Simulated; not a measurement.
**TaSe₂, one cell by several methods**

```yaml
crystal:
  lattice:
    - [3.50985, 0.00000, 0.00000]
    - [-1.75492, 3.03962, 0.00000]
    - [0.00000, 0.00000, 6.59960]
  atoms:
    - { symbol: Ta, position: [0.00000, 0.00000, 0.00000] }
    - { symbol: Se, position: [0.66667, 0.33333, 0.75339] }
    - { symbol: Se, position: [0.33333, 0.66667, 0.24661] }
```

Atom numbers follow the list: Ta1, Se2, Se3.

The cell is the one relaxed in the Materials Project (mp-11324), not relaxed further here; entries there can be hypothetical.

Spin polarisation is left out, and whether a magnetic state lies lower isn't shown here.

No spin–orbit coupling, which matters for the heavy atoms here.

Levels of theory: DFT, r2SCAN, PAW with the program's default frozen-core files, scalar-relativistic; DFT, r2SCAN, all-electron PAW with datasets made for the crystal, scalar-relativistic; DFT, r2SCAN, all-electron LAPW, scalar-relativistic.

For PAW: a Γ-centred 11×11×5 k mesh, Fermi–Dirac smearing of 0.05 eV, cutoff 500 eV, no spin polarisation; the PAW files were made with PBE, and the program remakes their frozen cores for this functional. The crystal-made all-electron datasets (AE datasets) take a cutoff of 400 eV at this cell. LAPW targets a basis error of 1 meV/atom. The runs share mesh, smearing and spin set-up. Plane-wave (PAW) pressures include the program's estimate of the Pulay term.

Stress and pressure are positive in compression.

No spin–orbit coupling: at heavy atoms the gradients can be off by tens of per cent for that reason.

In a metal, gradients converge slowly with the k mesh: the values move by tens of per cent from one mesh to another, at times in sign, so only the comparison on one mesh counts.

Levels count from the Fermi level.

| quantity | PAW | AE datasets | LAPW |
| --- | --- | --- | --- |
| pressure (GPa) | -0.17 | -0.12 | -0.12 |
| force on Se2, z (eV/Å) | 0.014 | 0.008 | 0.009 |
| highest filled level at Γ (eV) | -0.027 | -0.028 | -0.028 |
| lowest empty level at Γ (eV) | 0.118 | 0.120 | 0.120 |
| highest filled level at L (eV) | -1.183 | -1.184 | -1.184 |
| lowest empty level at L (eV) | 2.143 | 2.149 | 2.149 |
| highest filled level at H (eV) | -3.556 | -3.558 | -3.557 |
| lowest empty level at H (eV) | 1.311 | 1.314 | 1.314 |
| field gradient Vzz at Ta1 (10²¹ V/m²) | -17.60 | -16.96 | – |
| field gradient Vzz at Se2 (10²¹ V/m²) | -2.44 | -2.42 | – |

PAW's pressure differs from the LAPW value by -0.05 GPa. Datasets made for the crystal and LAPW share parts of one code, so their agreement isn't an independent check.

Time and hardware: 3 timed runs behind this (inputs of 3 atoms) took 77 s to 2.2 min of wall time each, on one thread of Intel Xeon Platinum 8259CL (Skylake/Cascade Lake). Launch command: `dft run input.yaml --threads 1 --pin off --max-ram 4096MiB --backend cpu --events-out ev --progress --plain --runs-dir out`. The hosts were shared, and the program was a development build.
